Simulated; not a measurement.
Input and command of a calculation (plane waves; scalar-relativistic PAW potentials unless the input names others):

```yaml
crystal:
  lattice:
    - [4.0321839352, 0.0, 0.0]
    - [0.0, 4.0321839352, 0.0]
    - [0.0, 0.0, 4.0321839352]
  atoms:
    - { symbol: Na, position: [0.0, 0.0, 0.0] }
    - { symbol: Mg, position: [0.5, 0.5, 0.5] }
    - { symbol: F, position: [0.5, 0.5, 0.0] }
    - { symbol: F, position: [0.0, 0.5, 0.5] }
    - { symbol: F, position: [0.5, 0.0, 0.5] }
basis:
  ecutwfc: 420
kpoints:
  mp_grid: { grid: [6, 6, 6] }
hamiltonian:
  xc: pbe
  hubbard: { sites: [{ species: Na, l: p, u_eff: 40.0 }] }
scf:
  occupations: { method: gaussian, width: 0.02 }
  max_iter: 100
output:
  forces: true
  eigenvalues: true
  stress: true
```

```bash
dft run input.yaml --threads 1 --pin off --max-ram 2560MiB --backend cpu --events-out ev --progress --plain --runs-dir out
```

Abridged log:
```
Basis set: ecut = 420 eV, 1309 PW (Γ), exchange–correlation on 54×54×54 points (8 copies of the dense FFT grid, shifted against one another)
Bands: 25, of which v1, the nominal top of the filled ones, is band 20 counted from 1 (19 counted from 0)
Symmetry: 48 space group operations
k-points: 20 of 216
SCF iter   1: F=—  HF=-5839.235176 eV  |F-HF|=—  |Δ(HF+E_count)|=         —  Δρ=1.10e-1  dr2=5.46e0  ethr=3.10e-3  ⟨swp⟩=6.9  Hψ=2412  notcnv=0
SCF iter   2: F=—  HF=-5837.327676 eV  |F-HF|=—  |Δ(HF+E_count)|=    1.91e0  Δρ=4.47e-2  dr2=1.16e0  ethr=3.10e-3  ⟨swp⟩=3.2  Hψ=1239  notcnv=0  defer=20
SCF iter   3: F=—  HF=-5837.026988 eV  |F-HF|=—  |Δ(HF+E_count)|=   3.01e-1  Δρ=1.80e-2  dr2=1.77e-1  ethr=2.91e-3  ⟨swp⟩=2.7  Hψ=925  notcnv=0  defer=20
SCF iter   4: F=—  HF=-5836.993821 eV  |F-HF|=—  |Δ(HF+E_count)|=   3.32e-2  Δρ=5.20e-3  dr2=1.59e-2  ethr=4.44e-4  ⟨swp⟩=3.7  Hψ=1132  notcnv=0  defer=20
SCF iter   5: F=—  HF=-5836.995321 eV  |F-HF|=—  |Δ(HF+E_count)|=   1.50e-3  Δρ=1.25e-3  dr2=5.89e-4  ethr=3.98e-5  ⟨swp⟩=3.5  Hψ=1106  notcnv=0  defer=20
SCF iter   6: F=—  HF=-5836.996215 eV  |F-HF|=—  |Δ(HF+E_count)|=   8.94e-4  Δρ=1.40e-4  dr2=7.64e-6  ethr=1.47e-6  ⟨swp⟩=2.5  Hψ=794  notcnv=0  defer=20
SCF iter   7: F=—  HF=-5836.996227 eV  |F-HF|=—  |Δ(HF+E_count)|=   1.21e-5  Δρ=4.14e-5  dr2=7.39e-7  ethr=1.91e-8  ⟨swp⟩=2.3  Hψ=872  notcnv=0  defer=20
SCF iter   8: F=-5836.996230 eV  HF=-5836.996230 eV  |F-HF|=1.82e-8  |Δ(HF+E_count)|=   2.24e-6  Δρ=6.33e-6  dr2=2.47e-8  ethr=2.50e-10  ⟨swp⟩=12.2  Hψ=3022  notcnv=0
SCF 1 converged in 8 iterations: F = -5836.996230 eV  dr2 = 2.47e-8
SCF converged after 8 iterations
Free energy (F): -5836.996230 eV
Harris-Foulkes:  -5836.996230 eV  (|F-HF|=1.82e-8)
Internal energy: -5836.996230 eV  (E = F + TS)
E sigma→0 (E₀):  -5836.996230 eV
Fermi energy:    4.334234 eV
--- Forces (eV/Å), atoms counted from 1 ---
  atom   1  Na     0.00000000     0.00000000     0.00000000
  atom   2  Mg     0.00000000     0.00000000     0.00000000
  atom   3  F      0.00000000     0.00000000     0.00000000
  atom   4  F      0.00000000     0.00000000     0.00000000
  atom   5  F      0.00000000     0.00000000     0.00000000
--- Stress (GPa, compression-positive) ---
        4.498781       0.000000       0.000000
        0.000000       4.498781       0.000000
        0.000000       0.000000       4.498781
  P = ⅓ Tr σ = 4.4988 GPa (44.988 kbar)
Occupation matrices written to <dir>
```

Task: Find the fault.

Result: The fault is an enormous or negative U (hamiltonian.hubbard: not typed → {"sites": [{"species": "Na", "l": "p", "u_eff": 40.0}]}, the first being the value of the sound run). Setting it back cures it. The run converged all the same, with an energy at zero smearing 1.2 eV/atom above the reference's (the Hamiltonian itself differs), pressure 4.50 GPa, largest force 0.000 eV/Å, gap on the mesh 5.00 eV, so convergence alone doesn't show that an input is right. A reference run from the same start on usual settings converged with pressure -3.54 GPa, largest force 0.000 eV/Å, gap on the mesh 5.66 eV.

It took 3.2 s on 1 thread of Arm Neoverse V2, with other jobs on the host, peak memory 0.31 GiB.